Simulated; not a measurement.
**CdInGaS4, one cell by several methods**

```xyz
7
Lattice="3.9150 0.0000 0.0000 -1.9575 3.3905 0.0000 0.0000 0.0000 12.7250" Properties=species:S:1:pos:R:3 pbc="T T T"
Cd    0.0000    0.0000    6.8333
In    0.0000    2.2603   10.2309
Ga    0.0000    2.2603    3.6393
S     0.0000    0.0000    4.3520
S     0.0000    2.2603    1.2979
S     1.9575    1.1302   11.7452
S     0.0000    2.2603    7.7750
```

Atoms are numbered in the order listed.

The cell comes from COD entry 1538374, which wasn't checked; take it as a given geometry.

No spin–orbit coupling, which matters for the heavy atoms here.

All numbers are computed: DFT, PBE, PAW with the program's default frozen-core files, scalar-relativistic; DFT, PBE, all-electron LAPW, scalar-relativistic.

For PAW: a Γ-centred 6×6×2 k mesh, Fermi–Dirac smearing of 0.01 eV, cutoff 420 eV, no spin polarisation; the mesh is coarse along some axis. LAPW targets a basis error of 1 meV/atom. The runs share mesh, smearing and spin set-up. Plane-wave (PAW) pressures include the program's estimate of the Pulay term.

Stress and pressure are positive in compression.

Levels count from the Fermi level.

PAW results:

```
                      quantity     PAW
                pressure (GPa)    2.13
               stress xx (GPa)    3.81
               stress zz (GPa)   -1.23
        force on Cd1, z (eV/Å)  -0.295
        force on In2, z (eV/Å)   3.028
        force on Ga3, z (eV/Å)  -3.032
         force on S4, z (eV/Å)   0.704
highest filled level at Γ (eV)  -0.143
  lowest empty level at Γ (eV)   0.070
highest filled level at L (eV)  -0.242
  lowest empty level at L (eV)   0.113
```

**Question.** What does all-electron LAPW give for the same quantities?

**Answer.** 
```json
{"quantity": "pressure (GPa)", "LAPW": "2.15"}
{"quantity": "stress xx (GPa)", "LAPW": "3.83"}
{"quantity": "stress zz (GPa)", "LAPW": "-1.22"}
{"quantity": "force on Cd1, z (eV/Å)", "LAPW": "-0.295"}
{"quantity": "force on In2, z (eV/Å)", "LAPW": "3.029"}
{"quantity": "force on Ga3, z (eV/Å)", "LAPW": "-3.038"}
{"quantity": "force on S4, z (eV/Å)", "LAPW": "0.702"}
{"quantity": "highest filled level at Γ (eV)", "LAPW": "-0.144"}
{"quantity": "lowest empty level at Γ (eV)", "LAPW": "0.070"}
{"quantity": "highest filled level at L (eV)", "LAPW": "-0.242"}
{"quantity": "lowest empty level at L (eV)", "LAPW": "0.113"}
```

Cost: of two timed runs behind this (inputs of 7 atoms), the shorter needed 16 s of wall time and the longer 13 min, on 4 threads (processor not recorded). The program was a development build.
